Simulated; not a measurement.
**Ionic part of the dielectric constant of TlCl at 12 GPa, mode by mode**

All numbers below come from DFT LDA, scalar-relativistic, plane waves, PAW. Plane waves to 420 eV; Γ-centred k mesh 8×8×8; fixed occupations. No spin polarisation. Phonons by linear response, acoustic sum rule imposed.

Symmetry: Fm-3m, No. 225, cubic system. Conventional cell: a = 5.735 Å, b = 5.735 Å, c = 5.735 Å, α = 90.00°, β = 90.00°, γ = 90.00°. Around Tl (site symmetry m-3m) lie 6 Cl at 2.87 Å. Cl (site symmetry m-3m) has 6 Tl at 2.87 Å as nearest neighbours.

Spin–orbit coupling is left out, which matters for heavy elements. Other phases may be more stable at this pressure. The run warned that the force constants aren't converged on this k mesh, so the frequencies and all that is formed from them are rough. The bands were filled as in an insulator; under compression the gap may have closed between mesh points.

The primitive cell has V = 47.16 Å³ and ε∞,yy = 9.055. Each polar mode adds Δε = (4.92064×10⁷/V)·S/ν² along y, with S its oscillator strength in e²/amu, ν in cm⁻¹ and V in Å³.

Question: From these modes, find each Δε and ε0,yy.
```json
{"ν (cm⁻¹)": "158.9", "S_yy (e²/amu)": "0.1469"}
```

Answer:
```csv
ν (cm⁻¹),Δε
158.9,6.07
```

The sum is 6.071, so ε0,yy = 15.13; the run's tensor has 15.13.

Question: Where do the longitudinal modes lie for a wave vector along y?

Answer: At 205 cm⁻¹. The Lyddane–Sachs–Teller product Π(ν_LO/ν_TO)² = 1.67 matches ε0/ε∞ = 1.67.

This rock-salt form isn't the usual stable structure of the compound at low pressure.

Timing: the LDA phonon run behind this took 27 s (wall time) on one thread (processor not recorded). The program was a development build.
